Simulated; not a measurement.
The cell is COD entry 1540321, as deposited and not checked against the literature; nothing was relaxed.

LaBr$_{2}$: DFT, PBE, all-electron LAPW, scalar-relativistic.

```yaml
crystal:
  lattice:
    - [4.0987978674, 0.0, 0.0]
    - [-2.0493989337, 3.5496630781, 0.0]
    - [0.0, 0.0, 13.9]
  atoms:
    - { symbol: La, position: [0.0, 0.0, 0.25] }
    - { symbol: La, position: [0.0, 0.0, 0.75] }
    - { symbol: Br, position: [0.3333333333, 0.6666666667, 0.3907] }
    - { symbol: Br, position: [0.6666666667, 0.3333333333, 0.8907] }
    - { symbol: Br, position: [0.3333333333, 0.6666666667, 0.1093] }
    - { symbol: Br, position: [0.6666666667, 0.3333333333, 0.6093] }
kpoints:
  mp_grid: { grid: [6, 6, 2] }
  band_path:
    path:
      - [0.0, 0.0, 0.0]
      - [0.5, 0.0, 0.0]
      - [0.3333333333, 0.3333333333, 0.0]
      - [0.0, 0.0, 0.0]
      - [0.0, 0.0, 0.5]
      - [0.5, 0.0, 0.5]
      - [0.3333333333, 0.3333333333, 0.5]
      - [0.0, 0.0, 0.5]
      - [0.5, 0.0, 0.5]
    npoints: 8
scf:
  occupations: { method: fermi_dirac, width: 0.03 }
hamiltonian:
  xc: pbe
  pseudopotentials: { kind: all_electron, lapw: { basis_error: 0.001 } }
output:
  forces: true
  stress: true
  eigenvalues: true
  populations: true
  dos: { projected: true, de: 0.2, e_range: [-14, 8] }
```

Output:

```
La: projections on atomic orbitals take those of the free atom 1s2 2s2 2p6 3s2 3p6 3d10 4s2 4p6 4d10 4f0 5s2 5p6 5d1 6s2, of charge +0.00 (hamiltonian.pseudopotentials.projection_atoms)
Br: projections on atomic orbitals take those of the free atom 1s2 2s2 2p6 3s2 3p6 3d10 4s2 4p5, of charge +0.00 (hamiltonian.pseudopotentials.projection_atoms)
LAPW: plane waves up to 6.564 Å⁻¹, error target 1.0e-3 eV per atom; small_component_spin mean_spin; Br in spheres of 1.485 Å, 25 of its electrons in bands, Dirac shells []; La in spheres of 1.585 Å, 29 of its electrons in bands, Dirac shells []
Engine: dft
Pseudopotentials: kind: all_electron
Pseudopotential: La, LAPW, valence charge 29, Koelling and Harmon's equation, gaussian nucleus
Pseudopotential: Br, LAPW, valence charge 25, Koelling and Harmon's equation, gaussian nucleus
Functional definition: PBE
  parameter kappa = 0.804
  parameter beta = 0.06672455060314922
  exchange = pbe_x(kappa = kappa, mu = beta*pi^2/3)
  correlation = pbe_c(beta = beta)
Crystal: 6 atoms, lattice volume = 202.236 Å³
Basis set: ecut = 164.13614032563865 eV, 995 PW (Γ), exchange–correlation at level 2
Bands: 95, of which v1, the nominal top of the filled ones, is band 79 counted from 1 (78 counted from 0)
Symmetry: 24 space group operations
Space group: P63/mmc (ITA 194), of the structure as read, at distance tolerance 5.9e-5 Å
k-points: 14 of 72
Non-local potential: La, projectors of the file, none
Non-local potential: Br, projectors of the file, none
Initial density: superposition of atomic densities (chi_scale 0.1, normalization cell, long waves kept (reshape's long-wave potential 0.33 eV rms))
Initial wavefunctions: plane waves of lowest kinetic energy (no species holds an atomic orbital)
Functional: x = pbe(κ = 0.804, μ = 0.2195149727645171), c = pbe(β = 0.06672455060314922)
iter 1 solved again at ethr=1.12e-3 eV; its pass at ethr=1.00e-1 eV (dr2=1.77e0 eV) is discarded
SCF iter   1: F=—  HF=-745927.865239 eV  |F-HF|=—  |Δ(HF+E_count)|=         —  Δρ=1.47e-2  dr2=1.77e0  ethr=1.12e-3  ⟨swp⟩=2.0  Hψ=8125  notcnv=0
preconditioner: auto → LDOS  [metal: Δε(μ)=0.039 eV  Ē_g=10.500 eV  σ=0.030 eV  W_gap=0.31  n_scr=64 (ndim 8)  ℏωp=17.7 eV  f_vac=0.177  D(μ)=16.95/eV (n_scr^D=214)  β→1.0]
SCF iter   2: F=—  HF=-745927.416053 eV  |F-HF|=—  |Δ(HF+E_count)|=   4.49e-1  Δρ=9.59e-3  dr2=2.83e-1  ethr=1.12e-3  ⟨swp⟩=3.0  Hψ=4555  notcnv=0
SCF iter   3: F=—  HF=-745927.427297 eV  |F-HF|=—  |Δ(HF+E_count)|=   1.12e-2  Δρ=3.25e-3  dr2=1.05e-1  ethr=1.79e-4  ⟨swp⟩=3.0  Hψ=4527  notcnv=0
SCF iter   4: F=—  HF=-745927.436131 eV  |F-HF|=—  |Δ(HF+E_count)|=         —  Δρ=1.96e-3  dr2=2.76e-2  ethr=6.66e-5  ⟨swp⟩=2.0  Hψ=4194  notcnv=0
the basis was enlarged: its passes take 3.3 MiB over the memory plan, 2 of 2 planned eigensolver slots
SCF iter   5: F=—  HF=-745927.432898 eV  |F-HF|=—  |Δ(HF+E_count)|=   3.23e-3  Δρ=1.36e-3  dr2=1.10e-2  ethr=1.75e-5  ⟨swp⟩=2.1  Hψ=4345  notcnv=0
SCF iter   6: F=—  HF=-745927.431720 eV  |F-HF|=—  |Δ(HF+E_count)|=   1.18e-3  Δρ=8.05e-4  dr2=1.76e-3  ethr=6.98e-6  ⟨swp⟩=2.9  Hψ=4164  notcnv=0
SCF iter   7: F=—  HF=-745927.433490 eV  |F-HF|=—  |Δ(HF+E_count)|=   1.77e-3  Δρ=3.69e-4  dr2=1.89e-4  ethr=1.12e-6  ⟨swp⟩=3.0  Hψ=4225  notcnv=0
SCF iter   8: F=—  HF=-745927.433897 eV  |F-HF|=—  |Δ(HF+E_count)|=   4.07e-4  Δρ=1.91e-4  dr2=3.98e-5  ethr=1.19e-7  ⟨swp⟩=3.0  Hψ=4258  notcnv=0
SCF iter   9: F=—  HF=-745927.433958 eV  |F-HF|=—  |Δ(HF+E_count)|=   6.09e-5  Δρ=9.86e-5  dr2=1.02e-5  ethr=2.52e-8  ⟨swp⟩=3.0  Hψ=4199  notcnv=0
SCF iter  10: F=—  HF=-745927.433984 eV  |F-HF|=—  |Δ(HF+E_count)|=   2.55e-5  Δρ=3.45e-5  dr2=1.39e-6  ethr=6.44e-9  ⟨swp⟩=3.0  Hψ=4209  notcnv=0
iter 11 solved again at ethr=7.63e-11 eV; its pass at ethr=8.83e-10 eV (dr2=1.21e-7 eV) is discarded
SCF iter  11: F=—  HF=-745927.433988 eV  |F-HF|=—  |Δ(HF+E_count)|=   4.18e-6  Δρ=9.81e-6  dr2=1.20e-7  ethr=7.63e-11  ⟨swp⟩=2.0  Hψ=6996  notcnv=0
iter 12 did not close the SCF: its close was put off for a basis of augmented plane waves that was refined there (scf_convergence_deferred on its scf_iter line)
SCF iter  12: F=-745927.433988 eV  HF=-745927.433988 eV  |F-HF|=2.57e-8  |Δ(HF+E_count)|=   4.07e-7  Δρ=2.39e-6  dr2=8.57e-9  ethr=7.63e-11  ⟨swp⟩=3.0  Hψ=4312  notcnv=0
SCF iter  13: F=—  HF=-745927.434439 eV  |F-HF|=—  |Δ(HF+E_count)|=         —  Δρ=2.03e-5  dr2=2.33e-6  ethr=1.72e-11 (applied; sched 5.43e-12)  ⟨swp⟩=3.0  Hψ=4255  notcnv=0
the basis was enlarged: its passes take 3.4 MiB over the memory plan, 2 of 2 planned eigensolver slots
SCF iter  14: F=—  HF=-745927.434395 eV  |F-HF|=—  |Δ(HF+E_count)|=   4.46e-5  Δρ=3.33e-5  dr2=6.35e-6  ethr=1.98e-11 (applied; sched 5.43e-12)  ⟨swp⟩=4.0  Hψ=4962  notcnv=0
SCF iter  15: F=—  HF=-745927.434385 eV  |F-HF|=—  |Δ(HF+E_count)|=   9.55e-6  Δρ=3.90e-6  dr2=4.10e-8  ethr=1.87e-11 (applied; sched 5.43e-12)  ⟨swp⟩=4.0  Hψ=4654  notcnv=0
SCF iter  16: F=—  HF=-745927.434384 eV  |F-HF|=—  |Δ(HF+E_count)|=   1.28e-6  Δρ=1.27e-6  dr2=5.90e-9  ethr=1.75e-11 (applied; sched 5.43e-12)  ⟨swp⟩=3.0  Hψ=4380  notcnv=0
SCF iter  17: F=-745927.434384 eV  HF=-745927.434384 eV  |F-HF|=5.59e-9  |Δ(HF+E_count)|=   1.05e-7  Δρ=6.77e-7  dr2=5.85e-10  ethr=1.66e-11 (applied; sched 3.73e-12)  ⟨swp⟩=2.9  Hψ=4162  notcnv=0
SCF 1 converged in 17 iterations: F = -745927.434384 eV  dr2 = 5.85e-10
NSCF: frozen V_eff on 65 k-points
SCF converged after 17 iterations
Free energy (F): -745927.434384 eV
Harris-Foulkes:  -745927.434384 eV  (|F-HF|=5.59e-9)
Internal energy: -745927.393628 eV  (E = F + TS)
E sigma→0 (E₀):  -745927.414006 eV
Entropy (-TS):   -0.040756 eV (-6.793 meV/atom)
Fermi energy:    9.567912 eV
--- Per-component energies (eV) ---
  E_band       = -12799.084806
  E_kinetic    = 784496.057069
  E_xc         = -21147.846174
  E_electrostatic = -1509275.604523  (all electrons and nuclei)
  E_smearing   = -0.040756  (= −TS)
  E_closure    = 0.000000  (closes the sum)
  E_atoms      = -745900.824517  (free atoms, spherical and without spin; not in F)
  Σ components = -745927.434384   (vs F -745927.434384, Δ=0.00e0)
  Basis errors (estimates in eV, not in F): energy 4.6e-4 per atom: plane waves 4.2e-4 (2.3e-4 summed), levels above the bands 2.5e-27, relativity 5.3e-8, radial functions 4.3e-5, core shells 7.3e-10; eigenvalues (radial functions only) 1.2e-6; not estimated: angular momenta, meshes, grids; target (lapw.basis_error) 1.0e-3; muffin-tin radii Br 1.485 Å, La 1.585 Å
--- Forces (eV/Å), atoms counted from 1 ---
  atom   1  La     0.00000000    -0.00000000    -0.00000000
  atom   2  La     0.00000000     0.00000000     0.00000000
  atom   3  Br     0.00000000     0.00000000    -0.25970628
  atom   4  Br     0.00000000    -0.00000000    -0.25970628
  atom   5  Br     0.00000000     0.00000000     0.25970628
  atom   6  Br     0.00000000    -0.00000000     0.25970628
  max |Σ_I F_I| component: 2.37e-17 eV/Å
--- Stress (GPa, compression-positive) ---
        0.422760      -0.000000      -0.000000
        0.000000       0.422760       0.000000
       -0.000000       0.000000      -0.071276
  P = ⅓ Tr σ = 0.2581 GPa (2.581 kbar)
--- Band table (eV; the first three rows and the last of 14) ---
  k-point 0: bands = ["-250.7734", "-250.7734", "-223.8674", "-223.8674", "-223.8674", "-223.8674", "-184.3814", "-184.3814", "-184.3474", "-184.3474", "-184.3474", "-184.3474", "-159.2898", "-159.2898", "-159.2898", "-159.2898", "-159.2796", "-159.2796", "-159.2796", "-159.2796", "-159.2796", "-159.2796", "-159.2796", "-159.2796", "-88.3658", "-88.3658", "-88.3658", "-88.3658", "-88.3616", "-88.3616", "-88.3353", "-88.3353", "-88.3353", "-88.3353", "-52.5832", "-52.5832", "-52.5832", "-52.5832", "-52.5818", "-52.5818", "-52.5818", "-52.5818", "-52.5818", "-52.5818", "-52.5817", "-52.5817", "-52.5731", "-52.5731", "-52.5731", "-52.5731", "-52.5731", "-52.5731", "-52.5731", "-52.5731", "-24.0070", "-24.0070", "-8.4591", "-8.4163", "-7.4746", "-7.4746", "-7.4746", "-7.4746", "-6.8906", "-6.6955", "-5.9520", "-5.7787", "3.7432", "4.5563", "5.0050", "5.5725", "5.5725", "5.6449", "5.6449", "5.6995", "5.6995", "5.7706", "5.7706", "6.2308", "9.5450", "9.8876", "10.3899", "10.4549", "10.7158", "10.7158", "10.7274", "10.7274", "10.8086", "10.8292", "10.8292", "10.8347", "10.8347", "10.8461", "10.9982", "10.9984", "11.2840"]
  k-point 1: bands = ["-250.7734", "-250.7734", "-223.8674", "-223.8674", "-223.8674", "-223.8674", "-184.3814", "-184.3814", "-184.3474", "-184.3474", "-184.3474", "-184.3474", "-159.2898", "-159.2898", "-159.2898", "-159.2898", "-159.2796", "-159.2796", "-159.2796", "-159.2796", "-159.2796", "-159.2796", "-159.2796", "-159.2796", "-88.3658", "-88.3658", "-88.3658", "-88.3658", "-88.3616", "-88.3616", "-88.3353", "-88.3353", "-88.3353", "-88.3353", "-52.5832", "-52.5832", "-52.5832", "-52.5832", "-52.5818", "-52.5818", "-52.5818", "-52.5818", "-52.5817", "-52.5817", "-52.5817", "-52.5817", "-52.5731", "-52.5731", "-52.5731", "-52.5731", "-52.5731", "-52.5731", "-52.5731", "-52.5731", "-24.0070", "-24.0070", "-8.4383", "-8.4383", "-7.4746", "-7.4746", "-7.4746", "-7.4746", "-6.8006", "-6.8006", "-5.8572", "-5.8572", "4.0104", "4.0104", "5.5991", "5.5991", "5.5991", "5.5991", "5.7382", "5.7382", "5.7446", "5.7446", "5.7446", "5.7446", "9.7447", "9.7447", "10.4221", "10.4221", "10.7214", "10.7214", "10.7214", "10.7214", "10.8238", "10.8238", "10.8324", "10.8324", "10.8324", "10.8324", "10.9985", "10.9985", "11.3169"]
  k-point 2: bands = ["-250.7734", "-250.7734", "-223.8674", "-223.8674", "-223.8674", "-223.8674", "-184.3814", "-184.3814", "-184.3474", "-184.3474", "-184.3474", "-184.3474", "-159.2898", "-159.2898", "-159.2898", "-159.2898", "-159.2796", "-159.2796", "-159.2796", "-159.2796", "-159.2796", "-159.2796", "-159.2796", "-159.2796", "-88.3658", "-88.3658", "-88.3658", "-88.3658", "-88.3616", "-88.3616", "-88.3353", "-88.3353", "-88.3353", "-88.3353", "-52.5832", "-52.5832", "-52.5832", "-52.5832", "-52.5818", "-52.5818", "-52.5818", "-52.5818", "-52.5818", "-52.5818", "-52.5817", "-52.5817", "-52.5731", "-52.5731", "-52.5731", "-52.5731", "-52.5731", "-52.5731", "-52.5731", "-52.5731", "-23.9944", "-23.9944", "-8.3384", "-8.3019", "-7.8312", "-7.8096", "-7.5081", "-7.5081", "-6.5868", "-6.4315", "-6.0581", "-5.9075", "3.9590", "4.6779", "4.7553", "5.1492", "5.3088", "5.3982", "5.4800", "5.5807", "5.6539", "5.7256", "5.7572", "6.1112", "9.5776", "9.6723", "10.5129", "10.5341", "10.6454", "10.6647", "10.7165", "10.7318", "10.7391", "10.7427", "10.8252", "10.8385", "10.8556", "10.8644", "10.9389", "10.9508", "11.3746"]
  k-point 13: bands = ["-250.7734", "-250.7734", "-223.8674", "-223.8674", "-223.8674", "-223.8674", "-184.3814", "-184.3814", "-184.3474", "-184.3474", "-184.3474", "-184.3474", "-159.2898", "-159.2898", "-159.2898", "-159.2898", "-159.2796", "-159.2796", "-159.2796", "-159.2796", "-159.2796", "-159.2796", "-159.2796", "-159.2796", "-88.3658", "-88.3658", "-88.3658", "-88.3658", "-88.3616", "-88.3616", "-88.3353", "-88.3353", "-88.3353", "-88.3353", "-52.5832", "-52.5832", "-52.5831", "-52.5831", "-52.5818", "-52.5818", "-52.5818", "-52.5818", "-52.5818", "-52.5818", "-52.5818", "-52.5818", "-52.5731", "-52.5731", "-52.5731", "-52.5731", "-52.5731", "-52.5731", "-52.5731", "-52.5731", "-23.9498", "-23.9498", "-8.3655", "-8.3655", "-7.8390", "-7.8390", "-7.7350", "-7.7350", "-6.5685", "-6.5685", "-5.9533", "-5.9533", "4.2216", "4.2216", "4.5928", "4.5928", "4.8059", "4.8059", "5.0583", "5.0583", "5.4364", "5.4364", "5.5684", "5.5684", "9.9105", "9.9105", "10.4805", "10.4805", "10.6095", "10.6095", "10.6698", "10.6698", "10.7744", "10.7744", "10.8893", "10.8893", "10.9115", "10.9115", "11.1073", "11.1073", "12.2786"]
--- Löwdin populations: 6 sites ---
  site symbol       q [e]
     0     La     56.6186
     1     La     56.6186
     2     Br     35.1486
     3     Br     35.1486
     4     Br     35.1486
     5     Br     35.1486
  spilling = 0.000663 (of n_electrons = 254.000000)
```

populations.tsv:

```
# site	symbol	l	j	q
# orbitals = lowdin
# n_electrons = 254.000000
# spilling = 0.000663
# projection_atom_La: 1s2 2s2 2p6 3s2 3p6 3d10 4s2 4p6 4d10 4f0 5s2 5p6 5d1 6s2
# projection_atom_Br: 1s2 2s2 2p6 3s2 3p6 3d10 4s2 4p5
0	La	0_1S	-	2.000000
0	La	0_2S	-	1.999990
0	La	0_3S	-	1.999864
0	La	0_4S	-	1.998476
0	La	0_5S	-	1.975565
0	La	0_6S	-	0.424629
0	La	1_2P	-	6.000000
0	La	1_3P	-	5.999998
0	La	1_4P	-	5.999866
0	La	1_5P	-	5.981607
0	La	2_3D	-	10.000000
0	La	2_4D	-	9.999950
0	La	2_5D	-	2.041447
0	La	3_4F	-	0.197206
1	La	0_1S	-	2.000000
1	La	0_2S	-	1.999990
1	La	0_3S	-	1.999864
1	La	0_4S	-	1.998476
1	La	0_5S	-	1.975565
1	La	0_6S	-	0.424629
1	La	1_2P	-	6.000000
1	La	1_3P	-	5.999998
1	La	1_4P	-	5.999866
1	La	1_5P	-	5.981607
1	La	2_3D	-	10.000000
1	La	2_4D	-	9.999950
1	La	2_5D	-	2.041447
1	La	3_4F	-	0.197206
2	Br	0_1S	-	1.999995
2	Br	0_2S	-	1.999775
2	Br	0_3S	-	1.995432
2	Br	0_4S	-	1.865071
2	Br	1_2P	-	5.999998
2	Br	1_3P	-	5.999329
2	Br	1_4P	-	5.289221
2	Br	2_3D	-	9.999759
3	Br	0_1S	-	1.999995
3	Br	0_2S	-	1.999775
3	Br	0_3S	-	1.995432
3	Br	0_4S	-	1.865071
3	Br	1_2P	-	5.999998
3	Br	1_3P	-	5.999329
3	Br	1_4P	-	5.289221
3	Br	2_3D	-	9.999759
4	Br	0_1S	-	1.999995
4	Br	0_2S	-	1.999775
4	Br	0_3S	-	1.995432
4	Br	0_4S	-	1.865071
4	Br	1_2P	-	5.999998
4	Br	1_3P	-	5.999329
4	Br	1_4P	-	5.289221
4	Br	2_3D	-	9.999759
5	Br	0_1S	-	1.999995
5	Br	0_2S	-	1.999775
5	Br	0_3S	-	1.995432
5	Br	0_4S	-	1.865071
5	Br	1_2P	-	5.999998
5	Br	1_3P	-	5.999329
5	Br	1_4P	-	5.289221
5	Br	2_3D	-	9.999759
```

The run behind this (6 atoms in its input) took 54 s of wall time on 2 threads (processor not recorded). The program was a development build.
